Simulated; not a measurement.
## AlP (F-43m) under strain

AlP (started from an entry of an open crystallographic database), relaxed with r2SCAN. Space group F-43m (No. 216), cubic; a = 5.479 Å in the conventional setting, 20.55 Å³ an atom. Around Al lie 4 P at 2.37 Å; around P lie 4 Al at 2.37 Å.

The axes x, y and z are those of this cell:
```xyz
2
Lattice="0.0000 2.7393 2.7393 2.7393 0.0000 2.7393 2.7393 2.7393 0.0000" Properties=species:S:1:pos:R:3 pbc="T T T"
Al    0.0000    0.0000    0.0000
P     1.3696    1.3696    1.3696
```

Unstrained: The PBE gap is indirect, 1.602 eV (Γ to X), below the direct gap of 3.221 eV at Γ. The r2SCAN gap is indirect, 1.927 eV (Γ to X), below the direct gap of 3.908 eV at Γ. With HSE06 the valence top lies at Γ and the conduction bottom at X, 2.285 eV higher; the smallest vertical gap, at Γ, is 4.157 eV. Meshes: PBE 8×8×8, r2SCAN 8×8×8, HSE06 6×6×6. Strains are changes of length per length, and xy shears are angles. After each strain the atoms were relaxed again with r2SCAN within the symmetry that the strain leaves, so tilts or polar shifts that break it weren't tested; points keep the names that they have in the unstrained zone. The values are computed, spin-unpolarised, and not measurements.

Changes of the least gap in eV (an overlap counts as a negative gap):
```json
{"strain": "isotropic -2.78 % on every length", "volume change (%)": "-8.1", "space group": "F-43m", "PBE": "-0.178", "r2SCAN": "-0.167", "HSE06": "-0.173", "energy rise, r2SCAN (meV/atom)": "44.1"}
{"strain": "xy shear, engineering strain (angle) +5.73 %", "volume change (%)": "-0.1", "space group": "Imm2", "PBE": "-0.409", "r2SCAN": "-0.431", "HSE06": "-0.419", "energy rise, r2SCAN (meV/atom)": "14.1"}
```

Isotropic -2.78 % on every length. HSE06: the gap goes from 2.285 to 2.112 eV (-0.173 eV). Stress change with r2SCAN, compression positive: xx +9.09, yy +9.09, zz +9.09 GPa. For HSE06, dE_g/d ln V = 2.0 eV over this step.

Xy shear, engineering strain (angle) +5.73 %. HSE06: the gap goes from 2.285 to 1.866 eV (-0.419 eV); with r2SCAN the top three valence levels at Γ, degenerate before, become 1+1+1 from the top over 487 meV. Stress change with r2SCAN, compression positive: xx +0.11, yy +0.11, zz -0.08, xy -3.85 GPa.

The meshes of the hybrids are coarse, so their gaps aren't converged to the digits shown.

The splittings at Γ are without spin-orbit coupling, which regroups them where it is of like size or larger.

Wall-clock times with 2 atoms in the input: PBE single point (3 runs), 0.49 to 2.3 s each; r2SCAN single point (3 runs), 0.92 to 4.8 s each; HSE06 single point (3 runs), 13 to 39 s each. They ran on 4 threads of Arm Neoverse N1 or Intel Xeon Platinum 8488C (Sapphire Rapids). Launch command of the longest: `dft run input.yaml --threads 4 --pin off --max-ram 3686MiB --backend cpu --events-out ev --progress --plain --runs-dir out`. Each time covers all that its run computed. The hosts were shared with other jobs. The program was a development build.
